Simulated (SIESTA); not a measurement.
CoPd:

```
CELL_PARAMETERS angstrom
1.34593 0.77707 4.29392
-1.34593 0.77707 4.29392
0.00000 -1.55415 4.29392
ATOMIC_POSITIONS crystal
Pd 0.50000 0.50000 0.50000
Co 0.00000 0.00000 0.00000
```

The cell comes from a database or a generator and needn't be the stable form of this composition.

```yaml
Program: SIESTA 5.4.2
Task: single point
Functional: PBEsol
Potentials_or_basis: PseudoDojo 0.4 standard (PBEsol files)
Basis: DZP (energy shift 0.003 Ry; two zetas on semicore shells)
Grid_cutoff: 800 Ry
Energy_shift: 0.003 Ry
k_mesh: 11 × 11 × 11
Occupations: fermi-dirac, width 0.05 eV
Spin: collinear spin, ferromagnetic start
Starting_moments: "[0.0, 2.0] μB"
```

On this cell: pressure -10.1 GPa; largest force under 0.003 eV/Å; net moment 2.19 μB per cell; site moments Pd +0.19; Co +2.00 μB; band gap on the k mesh none (metal or under the smearing width).

The same run follows on a disturbed copy (atoms moved at random, drawn with an rms of 0.05 Å):

```
CELL_PARAMETERS angstrom
1.34593 0.77707 4.29392
-1.34593 0.77707 4.29392
0.00000 -1.55415 4.29392
ATOMIC_POSITIONS crystal
Pd 0.48279 0.49836 0.51581
Co 0.98248 0.00295 0.00743
```

Problem. What does the disturbed cell give?

Solution. The energy (extrapolated to zero smearing) moves by +0.6 meV/atom; pressure -10.1 GPa; largest force 0.126 eV/Å; net moment 2.19 μB per cell; site moments Pd +0.19; Co +2.00 μB; band gap on the k mesh none (metal or under the smearing width).

Forces on the atoms (eV/Å):
```
Pd  -0.010  0.025 -0.123
Co   0.011 -0.025  0.123
```

Stress tensor (GPa, compression positive):
```
-10.83   0.00   0.00
  0.00 -10.85   0.03
  0.00   0.03  -8.74
```

Caveats: short orbitals over semicore shells can move pressures by several GPa; the basis of atomic orbitals isn't converged, which shifts pressures, moduli and gaps.

Run times: of two timed runs behind this (PBEsol single point; inputs of 2 atoms), the shorter needed 5.6 min of wall time and the longer 5.7 min, on one thread of Intel Xeon 6975P-C (Granite Rapids). Launch command of the longer: `siesta CoPd.fdf > CoPd.out 2>&1`. The hosts were shared with other jobs, which can slow a run.
